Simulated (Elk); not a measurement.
Where the states of NbH2 lie

```cif
data_structure
_symmetry_space_group_name_H-M 'Fm-3m'
_symmetry_Int_Tables_number 225
_cell_length_a 4.5691
_cell_length_b 4.5691
_cell_length_c 4.5691
_cell_angle_alpha 90.000
_cell_angle_beta 90.000
_cell_angle_gamma 90.000
_cell_volume 95.39
loop_
_atom_site_label
_atom_site_type_symbol
_atom_site_symmetry_multiplicity
_atom_site_Wyckoff_symbol
_atom_site_fract_x
_atom_site_fract_y
_atom_site_fract_z
_atom_site_occupancy
Nb1 Nb 4 a 0.00000 0.00000 0.00000 1
H1 H 8 c 0.25000 0.75000 0.75000 1
```

The runs use the primitive cell with vectors (0.000, 2.285, 2.285), (2.285, 0.000, 2.285), (2.285, 2.285, 0.000) Å, to which the k mesh refers.

The cell is the one relaxed in the Materials Project (mp-24154), not relaxed further here; entries there can be hypothetical.

Spin polarisation is left out, and whether a magnetic state lies lower isn't shown here.

All numbers below come from DFT, PBE, all-electron APW+lo, Dirac cores, scalar-relativistic bands in Elk 11.2.3 with local patches.

Numerical set-up: a Γ-centred 12×12×12 k mesh, Fermi–Dirac smearing of 0.0272 eV, R·Kmax = 8 on the mean sphere radius, lmax = 10, no spin polarisation; no run of a second program bears this one out, and levels, gaps and moments can depend on Elk's basis and start.

States per eV and cell, averaged over 0.6 eV, from -9.6 to 5.9 eV, with energies (bin centres) from the Fermi level; empty bins are left out. The partial columns, the largest 4 alone, are parts inside the muffin-tin spheres by angular momentum, or the part between the spheres (interstitial), summed over atoms of an element.

```tsv
E (eV)	total	Nb d	interstitial	H s	Nb p
-9.4	0.18	0.00	0.10	0.05	0.01
-8.8	0.31	0.01	0.17	0.09	0.01
-8.2	0.65	0.06	0.33	0.19	0.02
-7.6	0.94	0.14	0.44	0.29	0.03
-7.1	1.16	0.23	0.51	0.37	0.03
-6.5	0.92	0.16	0.40	0.30	0.04
-5.9	1.70	0.27	0.74	0.57	0.10
-5.3	0.68	0.10	0.30	0.23	0.04
-4.8	0.13	0.03	0.05	0.04	0.00
-4.2	0.11	0.04	0.05	0.02	0.00
-3.6	0.34	0.13	0.19	0.01	0.00
-3.0	0.70	0.28	0.38	0.01	0.01
-2.4	0.75	0.33	0.38	0.01	0.01
-1.9	0.72	0.35	0.33	0.00	0.01
-1.3	0.94	0.54	0.36	0.00	0.00
-0.7	1.07	0.66	0.37	0.00	0.00
-0.1	1.00	0.63	0.33	0.00	0.01
0.5	1.41	0.89	0.46	0.01	0.01
1.0	1.07	0.72	0.31	0.01	0.01
1.6	1.28	0.92	0.31	0.01	0.01
2.2	1.78	1.36	0.36	0.01	0.01
2.8	1.30	1.01	0.24	0.02	0.01
3.3	0.92	0.64	0.20	0.04	0.02
3.9	0.70	0.42	0.18	0.04	0.02
4.5	0.24	0.12	0.07	0.04	0.01
5.1	0.52	0.21	0.18	0.06	0.01
5.7	1.19	0.51	0.42	0.12	0.02
```

(1) Which of the resolved shells contributes most within 0.3 eV of the Fermi level?

(2) Where is the centre of the filled Nb d states between -15 eV and the top of the filled states?

Results:

(1) Nb d, with 63 % of all states there; H p follows with 2 %.

(2) -2.89 eV from the Fermi level.

Cost: the Elk run behind this (3 atoms in its input) took 88 s of wall time on one thread (processor not recorded).
